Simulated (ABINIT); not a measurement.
# YN (P6_3/mmc) in ABINIT: single point with PBEsol

Aim: the single point of YN with PBEsol.

Everything below comes from runs of ABINIT 10.8.3 (patched build). Logs are shortened: lines on timing, memory, paths and dates and some standing lists are left out, and cuts for length are marked. The log counts tension as positive stress, the text compression.

## (1) The cell of the first run

Symmetry: P6_3/mmc, No. 194, hexagonal system. Conventional cell: a = 4.093 Å, b = 4.093 Å, c = 4.995 Å, α = 90.00°, β = 90.00°, γ = 120.00°. Around Y (site symmetry -6m2) lie 5 N at 2.36 to 2.50 Å. Around N (site symmetry -6m2) lie 5 Y at 2.36 to 2.50 Å.

The cell comes from a database or a generator and needn't be the stable form of this composition.

## (2) Single point, PBEsol, spin-orbit coupling, no magnetisation (cell stretched)

File run.abi:

```
pp_dirpath "./"
pseudos "Y.GGA_PBE-JTH.xml, N.GGA_PBE-JTH.xml"

acell 7.7347108189 7.7347108191 9.438629581
rprim
     1.0000000000     0.0000000000     0.0000000000
    -0.5000000000     0.8660254038     0.0000000000
     0.0000000000     0.0000000000     1.0000000000
ntypat 2
znucl 39 7
natom 4
typat 1 1 2 2
xcart
     2.0465163493     1.1815567650     1.2486769191
    -0.0000000002     2.3631135303     3.7460307573
     2.0465163493     1.1815567650     3.7460307573
    -0.0000000002     2.3631135303     1.2486769191 Angstrom
chkprim 0
chksymtnons 0
tolsym 1.0e-6

ecut 22.0
pawecutdg 44.0
pawxcdev 0

kptopt 4
ngkpt 6 6 4
nshiftk 1
shiftk 0.0 0.0 0.0

ixc -116133

nband 40
occopt 3
tsmear 0.05 eV

nspinor 2
nspden 1
pawspnorb 1

nstep 100
tolvrs 1.0e-9

iomode 3
prtwf 0
prteig 0
prtebands 0
enunit 2
prtden 1
prtvha 1
prtvclmb 1
prtpot 1
```

Potentials or basis: JTH PAW PBE v2.0.

Started as:

```console
> abinit run.abi > log 2>&1
```

run.abo:

```text
.Version 10.8.3 of ABINIT
 Symmetries : space group P6_3 2 2 (#182); Bravais hP (primitive hexag.)
================================================================================
 Values of the parameters that define the memory need of the present run
     intxc =       0    ionmov =       0      iscf =      17    lmnmax =      18
     lnmax =       6     mgfft =      40  mpssoang =       3    mqgrid =    3001
     natom =       4  nloc_mem =       2    nspden =       1   nspinor =       2
    nsppol =       1      nsym =      12    n1xccc =       1    ntypat =       2
    occopt =       3   xclevel =       2
       mpw =        2444          nfft =       51840          nkpt =          22
 PAW method is used; the additional fine FFT grid is defined by:
   mgfftf=        60    nfftf =    138240
================================================================================
================================================================================

--------------------------------------------------------------------------------
------------- Echo of variables that govern the present computation ------------
--------------------------------------------------------------------------------
 -outvars: echo values of preprocessed input variables --------
            acell      7.7347108189E+00  7.7347108191E+00  9.4386295810E+00 Bohr
              amu      8.89058500E+01  1.40067400E+01
          chkprim           0
      chksymtnons           0
             ecut      2.20000000E+01 Hartree
           enunit           2
              ixc     -116133
           kptopt           4
         kptrlatt        6    0    0      0    6    0      0    0    4
          kptrlen      3.77545183E+01
            natom           4
            nband          40
            ngfft          36      36      40
          ngfftdg          48      48      60
             nkpt          22
          nspinor           2
            nstep         100
             nsym          12
           ntypat           2
           occopt           3
        pawcpxocc           2
        pawecutdg      4.40000000E+01 Hartree
        pawspnorb           1
         pawxcdev           0
        prtebands           0
           prteig           0
           prtpot           1
         prtvclmb           1
           prtvha           1
            prtwf           0
            rprim      1.0000000000E+00  0.0000000000E+00  0.0000000000E+00
                      -5.0000000000E-01  8.6602540380E-01  0.0000000000E+00
                       0.0000000000E+00  0.0000000000E+00  1.0000000000E+00
          spgroup         182
           tolsym      1.00000000E-06
           tolvrs      1.00000000E-09
           tsmear      1.83746611E-03 Hartree
            typat      1  1  2  2
           useylm           1
           xangst      2.0465163484E+00  1.1815567655E+00  1.2486769199E+00
                       6.6368056442E-10  2.3631135298E+00  3.7460307565E+00
                       2.0465163484E+00  1.1815567655E+00  3.7460307565E+00
                       6.6368056442E-10  2.3631135298E+00  1.2486769199E+00
            xcart      3.8673554107E+00  2.2328186890E+00  2.3596573984E+00
                       1.2541745019E-09  4.4656373758E+00  7.0789721889E+00
                       3.8673554107E+00  2.2328186890E+00  7.0789721889E+00
                       1.2541745019E-09  4.4656373758E+00  2.3596573984E+00
             xred      6.6666666700E-01  3.3333333366E-01  2.5000000034E-01
                       3.3333333367E-01  6.6666666699E-01  7.5000000034E-01
                       6.6666666700E-01  3.3333333366E-01  7.5000000034E-01
                       3.3333333367E-01  6.6666666699E-01  2.5000000034E-01
            znucl       39.00000    7.00000

================================================================================

 chkinp: Checking input parameters for consistency.

================================================================================
== DATASET  1 ==================================================================

--- !DatasetInfo
iteration_state: {dtset: 1, }
dimensions: {natom: 4, nkpt: 22, mband: 40, nsppol: 1, nspinor: 2, nspden: 1, mpw: 2444, }
cutoff_energies: {ecut:  22.0, pawecutdg:  44.0, }
electrons: {nelect:   3.20000000E+01, charge:   0.00000000E+00, occopt:   3.00000000E+00, tsmear:   1.83746611E-03, }
meta: {optdriver: 0, ionmov: 0, optcell: 0, iscf: 17, paral_kgb: 0, }
...

 Real(R)+Recip(G) space primitive vectors, cartesian coordinates (Bohr,Bohr^-1):
 R(1)=  7.7347108  0.0000000  0.0000000  G(1)=  0.1292873  0.0746441  0.0000000
 R(2)= -3.8673554  6.6984561  0.0000000  G(2)=  0.0000000  0.1492881  0.0000000
 R(3)=  0.0000000  0.0000000  9.4386296  G(3)=  0.0000000  0.0000000  0.1059476
 Unit cell volume ucvol=  4.8902126E+02 bohr^3
 Angles (23,13,12)=  9.00000000E+01  9.00000000E+01  1.20000000E+02 degrees

 Coarse grid specifications (used for wave-functions):

 getcut: wavevector=  0.0000  0.0000  0.0000  ngfft=  36  36  40
         ecut(hartree)=     22.000   => boxcut(ratio)=   2.00713

 Fine grid specifications (used for densities):

 getcut: wavevector=  0.0000  0.0000  0.0000  ngfft=  48  48  60
         ecut(hartree)=     44.000   => boxcut(ratio)=   2.07829

--- Pseudopotential description ------------------------------------------------
- pspini: atom type   1  psp file is ./Y.GGA_PBE-JTH.xml
[... 62 lines left out ...]
- [  3.38659742E-04,   7.76758503E-14,   0.00000000E+00, ]
- [  7.76758503E-14,   3.38659741E-04,   0.00000000E+00, ]
- [  0.00000000E+00,   0.00000000E+00,   3.70584546E-04, ]
pressure_GPa:  -1.0277E+01
xred      :
- [  6.6667E-01,   3.3333E-01,   2.5000E-01,  Y]
- [  3.3333E-01,   6.6667E-01,   7.5000E-01,  Y]
- [  6.6667E-01,   3.3333E-01,   7.5000E-01,  N]
- [  3.3333E-01,   6.6667E-01,   2.5000E-01,  N]
cartesian_forces: # hartree/bohr
- [ -1.39249949E-28,   8.03959957E-29,  -0.00000000E+00, ]
- [ -1.39249949E-28,   8.03959957E-29,  -0.00000000E+00, ]
- [ -1.39249949E-28,  -1.20593994E-27,  -0.00000000E+00, ]
- [  4.17749848E-28,   1.04514794E-27,  -0.00000000E+00, ]
force_length_stats: {min:   1.60791991E-28, max:   1.21395291E-27, mean:   6.65270209E-28, }
...

 Integrated electronic density in atomic spheres:
 ------------------------------------------------
 Atom  Sphere_radius  Integrated_density
    1        2.22007          8.07357978
    2        2.22007          8.07357978
    3        1.20497          2.51871842
    4        1.20497          2.51871842

================================================================================

 ----iterations are completed or convergence reached----

 Mean square residual over all n,k,spin=   14.752E-07; max=  43.073E-05
 reduced coordinates (array xred) for    4 atoms
       0.666666667001      0.333333333660      0.250000000337
       0.333333333667      0.666666666993      0.750000000337
       0.666666667001      0.333333333660      0.750000000337
       0.333333333667      0.666666666993      0.250000000337
 rms dE/dt=  3.0464E-27; max dE/dt=  8.6165E-27; dE/dt below (all hartree)
    1       0.000000000000      0.000000000000      0.000000000000
    2       0.000000000000      0.000000000000      0.000000000000
    3       0.000000000000      0.000000000000      0.000000000000
    4      -0.000000000000     -0.000000000000      0.000000000000

 cartesian coordinates (angstrom) at end:
    1      2.04651634843632     1.18155676548545     1.24867691994208
    2      0.00000000066368     2.36311352981455     3.74603075645792
    3      2.04651634843632     1.18155676548545     3.74603075645792
    4      0.00000000066368     2.36311352981455     1.24867691994208

 cartesian forces (hartree/bohr) at end:
    1     -0.00000000000000     0.00000000000000    -0.00000000000000
    2     -0.00000000000000     0.00000000000000    -0.00000000000000
    3     -0.00000000000000    -0.00000000000000    -0.00000000000000
    4      0.00000000000000     0.00000000000000    -0.00000000000000
 frms,max,avg= 4.8237597E-28 1.2059399E-27   0.000E+00  0.000E+00  0.000E+00 h/b

 cartesian forces (eV/Angstrom) at end:
    1     -0.00000000000000     0.00000000000000    -0.00000000000000
    2     -0.00000000000000     0.00000000000000    -0.00000000000000
    3     -0.00000000000000    -0.00000000000000    -0.00000000000000
    4      0.00000000000000     0.00000000000000    -0.00000000000000
 frms,max,avg= 2.4804770E-26 6.2011925E-26   0.000E+00  0.000E+00  0.000E+00 e/A
 length scales=  7.734710818900  7.734710819100  9.438629581000 bohr
              =  4.093032695510  4.093032695616  4.994707673032 angstroms
 Fermi (or HOMO) energy (hartree) =   0.26840   Average Vxc (hartree)=  -0.37936
 Eigenvalues (hartree) for nkpt=  22  k points:
 kpt#   1, nband= 40, wtk=  0.00694, kpt=  0.0000  0.0000  0.0000 (reduced coord)
  -1.24964   -1.24964   -1.24506   -1.24506   -0.55667   -0.55667   -0.54347   -0.54347
  -0.50945   -0.50945   -0.50200   -0.50200   -0.49297   -0.49297   -0.48861   -0.48861
  -0.20266   -0.20266   -0.19013   -0.19013    0.17958    0.17958    0.17979    0.17979
   0.18449    0.18449    0.18604    0.18604    0.20575    0.20575    0.25603    0.25603
   0.31751    0.31751    0.36215    0.36215    0.36344    0.36344    0.43310    0.43310
      occupation numbers for kpt#   1
   1.00000    1.00000    1.00000    1.00000    1.00000    1.00000    1.00000    1.00000
   1.00000    1.00000    1.00000    1.00000    1.00000    1.00000    1.00000    1.00000
   1.00000    1.00000    1.00000    1.00000    1.00000    1.00000    1.00000    1.00000
   1.00000    1.00000    1.00000    1.00000    1.00000    1.00000    0.99881    0.99881
   0.00000    0.00000    0.00000    0.00000    0.00000    0.00000    0.00000    0.00000
 prteigrs : prtvol=0 or 1, do not print more k-points.

 Fermi (or HOMO) energy (eV) =   7.30346   Average Vxc (eV)= -10.32284
 Eigenvalues (   eV  ) for nkpt=  22  k points:
 kpt#   1, nband= 40, wtk=  0.00694, kpt=  0.0000  0.0000  0.0000 (reduced coord)
 -34.00454  -34.00454  -33.87991  -33.87991  -15.14764  -15.14764  -14.78867  -14.78867
 -13.86283  -13.86283  -13.65999  -13.65999  -13.41427  -13.41427  -13.29585  -13.29585
  -5.51478   -5.51478   -5.17359   -5.17359    4.88652    4.88652    4.89242    4.89242
   5.02025    5.02025    5.06231    5.06231    5.59870    5.59870    6.96696    6.96696
   8.64001    8.64001    9.85449    9.85449    9.88957    9.88957   11.78517   11.78517
 prteigrs : prtvol=0 or 1, do not print more k-points.

--- !EnergyTerms
iteration_state     : {dtset: 1, }
comment             : Components of total free energy in Hartree
kinetic             :  3.32357414567194E+01
hartree             :  1.90811139868348E+01
xc                  : -2.11811403248928E+01
Ewald energy        : -7.62276501520256E+01
psp_core            :  2.37881923855786E+00
local_psp           : -7.72548140039046E+01
PAW spherical_terms :  2.23331163536552E+01
internal            : -9.76348134450558E+01
'-kT*entropy'       : -5.05331121156895E-07
total_energy        : -9.76348139503869E+01
total_energy_eV     : -2.65677863345847E+03
...

--- !EnergyTermsDC
iteration_state     : {dtset: 1, }
comment             : '"Double-counting" decomposition of free energy'
band_energy         : -9.62947234005053E+00
Ewald energy        : -7.62276501520256E+01
psp_core            :  2.37881923855786E+00
xc_dc               : -1.88881857947208E+01
PAW spherical_terms :  4.73167222778446E+00
internal            : -9.76348168204546E+01
'-kT*entropy'       : -5.05331121156895E-07
total_energy_dc     : -9.76348173257857E+01
total_energy_dc_eV  : -2.65677872530775E+03
...

--- !EnergyTermsWithPAWCore
iteration_state     : {dtset: 1, }
comment             : 'Components of total free energy, including PAW core contributions'
Total energy        : -6.87615756526221E+03
Total energy DC     : -6.87615756863760E+03
Total energy (eV)   : -1.87109779396574E+05
Total energy DC (eV): -1.87109779488423E+05
...

 Cartesian components of stress tensor (hartree/bohr^3)
  sigma(1 1)=  3.38659742E-04  sigma(3 2)=  0.00000000E+00
  sigma(2 2)=  3.38659741E-04  sigma(3 1)=  0.00000000E+00
  sigma(3 3)=  3.70584546E-04  sigma(2 1)=  7.76758503E-14

-Cartesian components of stress tensor (GPa)         [Pressure= -1.0277E+01 GPa]
- sigma(1 1)=  9.96371360E+00  sigma(3 2)=  0.00000000E+00
- sigma(2 2)=  9.96371359E+00  sigma(3 1)=  0.00000000E+00
- sigma(3 3)=  1.09029738E+01  sigma(2 1)=  2.28530241E-09

== END DATASET(S) ==============================================================
================================================================================

 -outvars: echo values of variables after computation  --------
            acell      7.7347108189E+00  7.7347108191E+00  9.4386295810E+00 Bohr
           etotal     -9.7634817326E+01
            fcart     -1.3924994928E-28  8.0395995698E-29 -0.0000000000E+00
                      -1.3924994928E-28  8.0395995698E-29 -0.0000000000E+00
                      -1.3924994928E-28 -1.2059399355E-27 -0.0000000000E+00
                       4.1774984785E-28  1.0451479441E-27 -0.0000000000E+00
            rprim      1.0000000000E+00  0.0000000000E+00  0.0000000000E+00
                      -5.0000000000E-01  8.6602540380E-01  0.0000000000E+00
                       0.0000000000E+00  0.0000000000E+00  1.0000000000E+00
           strten      3.3865974179E-04  3.3865974133E-04  3.7058454583E-04
                       0.0000000000E+00  0.0000000000E+00  7.7675850266E-14
           xangst      2.0465163484E+00  1.1815567655E+00  1.2486769199E+00
                       6.6368056442E-10  2.3631135298E+00  3.7460307565E+00
                       2.0465163484E+00  1.1815567655E+00  3.7460307565E+00
                       6.6368056442E-10  2.3631135298E+00  1.2486769199E+00
             xred      6.6666666700E-01  3.3333333366E-01  2.5000000034E-01
                       3.3333333367E-01  6.6666666699E-01  7.5000000034E-01
                       6.6666666700E-01  3.3333333366E-01  7.5000000034E-01
                       3.3333333367E-01  6.6666666699E-01  2.5000000034E-01
 Calculation completed.
```

Run time: 6.1 min. Hardware: 1 thread of AMD EPYC, shared host; peak memory 0.21 GiB.

What came out:

* Free energy: -2656.7787 eV
* Band gap on the k mesh: 0.71 eV, indirect (least direct gap 1.00 eV)
* Valence electrons inside the program's atomic spheres: Y 8.07; N 2.52

Caveat: the cutoff is too short for stress, so the log's stress isn't used; the PAW data sets were made with another functional, which shifts forces and pressure a little. A k mesh can miss the band edges.
